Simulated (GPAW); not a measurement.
Write an ASE script for GPAW 26.7.0 that does the following.

```
Task                : relaxation of cell and atoms
Functional          : PBEsol
Potentials or basis : PAW data sets generated in the run's folder for this functional
Cutoff              : 600 eV
Basis               : pw
k mesh              : 9 × 9 × 5
Occupations         : fermi-dirac, width 0.05 eV
Spin                : no spin polarisation
Target pressure     : 10 GPa
Maxiter             : 150
Optimizer           : BFGS
Fmax                : 0.02 eV/Å
Max steps           : 60
Target pressure     : 10 GPa
Convergence         : density=1e-05 forces=0.0001
```

Ge:

```
Ge
1.0
     1.48805   -2.59469    0.00000
     1.48805    2.59469    0.00000
     0.00000    0.00000    4.72760
Ge
2
Direct
  0.33345 0.66655 0.25000
  0.66655 0.33345 0.75000
```

This isn't the form of Ge at room conditions, which is diamond.

One way to write it, as run:

run.py

```python
from ase import Atoms
from ase.filters import FrechetCellFilter
from ase.io import write
from ase.optimize import BFGS
from ase.units import GPa
from gpaw import GPAW, PW, setup_paths

setup_paths.insert(0, '.')

atoms = Atoms(['Ge', 'Ge'],
              cell=[[1.488052925, -2.59468961, 0.0],
                    [1.488052925, 2.59468961, 0.0],
                    [0.0, 0.0, 4.72759579]],
              scaled_positions=[[0.33344663, 0.66655337, 0.25],
                                [0.66655337, 0.33344663, 0.75]],
              pbc=True)

calc = GPAW(mode=PW(600),
            xc='PBEsol',
            kpts={'size': (9, 9, 5), 'gamma': True},
            occupations={'name': 'fermi-dirac', 'width': 0.05},
            nbands=11,
            convergence={'density': 1e-05, 'forces': 0.0001},
            maxiter=150,
            txt='gpaw.txt')
atoms.calc = calc
opt = BFGS(FrechetCellFilter(atoms, scalar_pressure=10 * GPa), trajectory='relax.traj', logfile='-')
done = opt.run(fmax=0.02, steps=60)
calc.write('gs.gpw')
write('result.traj', atoms)
print('Converged:', done)
print('Cell:', atoms.cell.cellpar().round(4))
print('Volume:', round(atoms.get_volume(), 4))
print(atoms.get_scaled_positions().round(5))
```

Potentials or basis: PAW data sets generated in the run's folder for this functional, pw.

Command:

```sh
$ gpaw-setup -f PBEsol Ge
$ OMP_NUM_THREADS=1 python run.py
```

It gave:

```
Relaxed volume                                         : 16.36 Å³/atom
Relaxed cell                                           : a = 2.874 Å, b = 2.874 Å, c = 4.576 Å, α = 90.00°, β = 90.00°, γ = 120.02°
Space group after relaxing (to 0.05 Å)                 : P6_3/mmc (No. 194)
Energy change on relaxing (the enthalpy is what falls) : +49.1 meV/atom
Ionic steps                                            : 7
Pressure after relaxing                                : 10.1 GPa
Band gap on the k mesh                                 : none (metal or under the smearing width)
```

Caveat: the real-space grid changes only in steps as the cell moves.

It took 57 s on 1 thread of AMD EPYC 9R45 96-Core Processor (Zen 5), with other jobs on the host, peak memory 0.27 GiB.
